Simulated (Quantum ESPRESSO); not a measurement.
YAs:

```
Y As
1.0
     0.00000    2.90500    2.90500
     2.90500    0.00000    2.90500
     2.90500    2.90500    0.00000
Y As
1 1
Direct
  0.50000 0.50000 0.50000
  0.00000 0.00000 0.00000
```

```yaml
Program: Quantum ESPRESSO 7.5
Task: single point
Functional: PBE
Potentials_or_basis: SSSP 1.3 efficiency PBE
Cutoff: 748 eV
Density_cutoff: 5987 eV
k_mesh: 8 × 8 × 8
Occupations: fermi-dirac, width 0.05 eV
Spin: no spin polarisation
```

On this cell: pressure 0.6 GPa; largest force zero by symmetry; band gap on the k mesh none (metal or under the smearing width).

The same run follows on a disturbed copy (atoms moved at random, drawn with an rms of 0.05 Å):

```
Y As
1.0
     0.00000    2.90500    2.90500
     2.90500    0.00000    2.90500
     2.90500    2.90500    0.00000
Y As
1 1
Direct
  0.50473 0.50111 0.50396
  0.00896 0.00223 0.99823
```

Q: What changes?

A: The energy (extrapolated to zero smearing) moves by +0.6 meV/atom; pressure 0.6 GPa; largest force 0.106 eV/Å; band gap on the k mesh none (metal or under the smearing width).

Forces on the atoms (eV/Å):
```
Y   -0.068 -0.022  0.079
As   0.068  0.022 -0.079
```

Of two timed runs behind this (PBE single point; inputs of 2 atoms), the shorter took 22 s of wall time and the longer 2.1 min, on one thread of Arm Neoverse V2. Launch command of the longer: `OMP_NUM_THREADS=1 pw.x -in pw.in > pw.out`. The hosts were shared, so the times are rough.
